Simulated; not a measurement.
BP: a kink in the gap at zero strain

BP, F-43m, a = 4.520 Å. The program: PBEsol, PAW, 420 eV, Γ-centred 8×8×6 mesh on 4 atoms, Gaussian smearing 0.02 eV; no spin polarisation. Series: biaxial strain in the a-b plane, c and atoms relaxed; x is the strain in per cent. The axes a, b, c are those of the computed cell (3.196, 3.196, 4.520 Å), along [1 1 0], [-1 1 0], [0 0 1] of the cell named above. The gap is sought over the whole zone.

```tsv
x (%)	gap y (eV)
-4.5	0.493
-3.0	0.706
-1.5	0.913
0.0	1.113
1.5	0.817
3.0	0.536
4.5	?
```

Task: Is one smooth curve through all rows a fair model? Fit what is, and predict the missing gap.

Result: No: the slope next to zero is 13.3 eV per unit strain under compression and -19.7 under tension. An edge lies in valleys that are equivalent at zero strain; strain shifts them apart, and each sign of strain brings another set to the edge. The valence top keeps its point of the zone but has a kink too, as a degenerate level does when strain splits it. Lines through each side, zero included: y = 1.110 − 0.1923 x (tension), y = 1.116 + 0.1378 x (compression). At x = 4.5 the first gives 0.245 eV. The run gave 0.267 eV, so the fit is 0.022 eV too low, 2.6 % of the span of the series, against an rms of 0.004 eV on the fitted rows. The row lies outside the fitted range. The branch bends, which a line through the inner rows can't show.

Semilocal functionals give gaps under the measured ones; changes of the gap mostly carry over better.

Run times: 14 of the runs behind this (inputs of 4 atoms) took 2.8 to 14 s of wall time each (median 8 s), on one thread of Arm Neoverse V2. Among them: PBEsol single point, 2.8 s; PBEsol cell relaxation (6 runs), 12 to 14 s each. The times give a sense of scale, and aren't a controlled comparison. The hosts were shared with other jobs. The program was a development build.
